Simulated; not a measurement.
Crystal: EuCd2Sb2.

```
Eu Sb Cd
1.0
     4.74392    0.00000    0.00000
    -2.37196    4.10836    0.00000
     0.00000    0.00000    7.70452
Eu Sb Cd
1 2 2
Direct
  0.00000 0.00000 0.00000
  0.33333 0.66667 0.24559
  0.66667 0.33333 0.75441
  0.33333 0.66667 0.63470
  0.66667 0.33333 0.36530
```

The cell is a database's computed one.

| Property | Result |
| --- | --- |
| Program | unnamed code |
| Task | relaxation of cell and atoms |
| Functional | revPBE |
| Potentials or basis | built-in PAW |
| Cutoff | 420 eV (not typed: the program's choice for these potentials) |
| k mesh | 7 × 7 × 4 |
| Occupations | fermi-dirac, width 0.05 eV |
| Spin | collinear spin, ferromagnetic start |
| Starting moments | [7.0, 0.0, 0.0, 0.0, 0.0] μB |

At the start: volume 30.03 Å³/atom.

Task: Where does the relaxation end?

Result: It ends after 5 steps and the volume is 31.39 Å³/atom (+4.5 %); space group P-3m1 (No. 164, to 0.05 Å); moment 6.96 μB per cell.

Step by step:
```tsv
step	energy change (eV)	largest force (eV/Å)	volume (Å³)
1	0.0000	0.1575	150.16
2	-0.0362	0.1396	158.48
3	-0.0425	0.0134	157.34
4	-0.0428	0.0049	156.95
5	-0.0449	0.0048	156.95
```

Final structure:
```
Eu Sb Cd
1.0
     4.83624    0.00000    0.00000
    -2.41812    4.18831    0.00000
     0.00000    0.00000    7.74865
Eu Sb Cd
1 2 2
Cartesian
  0.0000 0.0000 0.0000
  0.0000 2.7922 1.8908
  2.4181 1.3961 5.8578
  0.0000 2.7922 4.9275
  2.4181 1.3961 2.8211
```

Caveat: the plane-wave basis is chosen anew once the cell has moved, so the energies of steps on either side of that aren't comparable; a cell with one magnetic atom can't hold antiferromagnetic order, which such compounds often take; without U or exact exchange the f levels are misplaced, which can close gaps and shift moments and volumes; the PAW data sets come from PBE, with cores solved anew for the run's functional, which leaves a small shift of forces and pressure.

The revPBE cell relaxation behind this (5 atoms in its input) needed 46 s of wall time on 2 threads of Intel Xeon 6975P-C (Granite Rapids), with a peak memory of 0.8 GiB. Command: `dft run input.yaml --threads 2 --pin off --max-ram 5632MiB --backend cpu --events-out ev --progress --plain --runs-dir out`. The host was shared with other jobs. The program was a development build.
